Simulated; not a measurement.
## Energy ranking of AsS structures

Level of theory: DFT PBE, scalar-relativistic, plane waves, PAW. Settings: cutoff 420 eV, Γ-centred meshes spaced at most about 0.3 Å⁻¹, and about 0.25 Å⁻¹ or finer for metals (2π included), Gaussian smearing. No spin polarisation.

The zero of energy is the elements' standard structures at the same level; no fitted shifts are applied.

These are static total energies at zero pressure. The comparison covers the computed candidates alone. Weakly bound directions are ill-defined at this level, which has no dispersion term (P2_1/c, C2/c, P-3m1), and this can change margins and order among such cells. Kohn–Sham gaps at this level usually fall short of measured ones. The reference forms of As and S are held partly by dispersion forces, which this level lacks.

Invented guesses and database cells were relaxed alike, and ends that match in structure were merged. ΔE counts from the first row. Coordination counts S atoms around As (those within 1.25 times the shortest such distance or 1.15 times the sum of covalent radii, 1.27 where that leaves under three; the shortest distance is added where it exceeds 1.18 times the sum of covalent radii; a slash parts the counts of unlike sites). The ends were matched against large subsets of the Crystallography Open Database and the Materials Project, so a missing match doesn't prove that a structure is unreported.

```
#              reached from  type and space group  atoms  Å³/atom       coordination  ΔE (meV/atom)  gap on mesh (eV)                    in databases
1  a Materials Project cell       P2_1/c (No. 14)     32     31.4               As 2              0              2.01  Materials Project, matches COD
2  a Materials Project cell         C2/c (No. 15)     16     31.9               As 2              3              2.10  Materials Project, matches COD
3       LiO type (P6_3/mmc)    P6_3/mmc (No. 194)      8     18.9  As 6/6 from 2.7 Å            389              0.00                        no match
4           HC type (P-3m1)       P-3m1 (No. 164)      4     30.8               As 1            403              0.00                        no match
```

The first two are tied within the noise. The first: Space group P2_1/c (No. 14), monoclinic, a = 7.141 Å, b = 14.908 Å, c = 10.419 Å, β = 114.9°. As on its first site is surrounded by 2 S at 2.26 Å and 1 As at 2.63 Å; As on its second site has 2 S at 2.26 Å and 1 As at 2.63 Å; As on its third site is surrounded by 2 S at 2.25–2.26 Å and 1 As at 2.63 Å; As on its fourth site is surrounded by 2 S at 2.25 Å and 1 As at 2.63 Å; around S on its first site lie 2 As at 2.26 Å; 3 more sites not described. Its energy over the elements is −0.147 eV/atom. It is a structure that the Crystallography Open Database (COD) lists. Another listed form, in C2/c, lies only 3 meV/atom higher, within the functional's error.

```
As S
1.0
     7.14145    0.00000    0.00000
     0.00000   14.90751    0.00000
    -4.38683    0.00000    9.45005
As S
16 16
Direct
  0.64957 0.99012 0.86666
  0.35043 0.49012 0.63334
  0.35043 0.00988 0.13334
  0.64957 0.50988 0.36666
  0.46086 0.13823 0.57729
  0.53914 0.63823 0.92271
  0.53914 0.86177 0.42271
  0.46086 0.36177 0.07729
  0.86440 0.12300 0.68478
  0.13560 0.62300 0.81522
  0.13560 0.87700 0.31522
  0.86440 0.37700 0.18478
  0.68735 0.15939 0.94627
  0.31265 0.65939 0.55373
  0.31265 0.84061 0.05373
  0.68735 0.34061 0.44627
  0.38494 0.00593 0.65103
  0.61506 0.50593 0.84897
  0.61506 0.99407 0.34897
  0.38494 0.49407 0.15103
  0.89610 0.98582 0.78485
  0.10390 0.48582 0.71515
  0.10390 0.01418 0.21515
  0.89610 0.51418 0.28485
  0.43366 0.21882 0.75227
  0.56634 0.71882 0.74773
  0.56634 0.78118 0.24773
  0.43366 0.28118 0.25227
  0.94578 0.19942 0.88806
  0.05422 0.69942 0.61194
  0.05422 0.80058 0.11194
  0.94578 0.30058 0.38806
```

The second: Space group C2/c (No. 15), monoclinic, a = 10.981 Å, b = 9.509 Å, c = 9.980 Å, β = 102.0°. As on its first site is surrounded by 2 S at 2.25–2.26 Å and 1 As at 2.64 Å; As on its second site is surrounded by 2 S at 2.25–2.26 Å and 1 As at 2.64 Å; around S on a site of symmetry 2 lie 2 As at 2.25 Å; around S on a second site of symmetry 2 lie 2 As at 2.26 Å; 1 more site not described. Counting S atoms around As, the first and the second both have As 2. Shaken at random and relaxed again, row 4 came back. Cells without such a test can be saddle points.

```yaml
crystal:
  lattice:
    - [5.49050, -4.75464, 0.00000]
    - [5.49050, 4.75464, 0.00000]
    - [-2.07737, 0.00000, 9.76126]
  atoms:
    - { symbol: As, position: [0.20375, 0.76093, 0.07142] }
    - { symbol: As, position: [0.23907, 0.79625, 0.42858] }
    - { symbol: As, position: [0.79625, 0.23907, 0.92858] }
    - { symbol: As, position: [0.76093, 0.20375, 0.57142] }
    - { symbol: As, position: [0.26400, 0.42812, 0.15629] }
    - { symbol: As, position: [0.57188, 0.73600, 0.34371] }
    - { symbol: As, position: [0.73600, 0.57188, 0.84371] }
    - { symbol: As, position: [0.42812, 0.26400, 0.65629] }
    - { symbol: S, position: [0.07237, 0.92763, 0.25000] }
    - { symbol: S, position: [0.92763, 0.07237, 0.75000] }
    - { symbol: S, position: [0.56727, 0.43273, 0.25000] }
    - { symbol: S, position: [0.43273, 0.56727, 0.75000] }
    - { symbol: S, position: [0.14854, 0.50844, 0.35693] }
    - { symbol: S, position: [0.49156, 0.85147, 0.14307] }
    - { symbol: S, position: [0.85147, 0.49156, 0.64307] }
    - { symbol: S, position: [0.50844, 0.14854, 0.85693] }
```
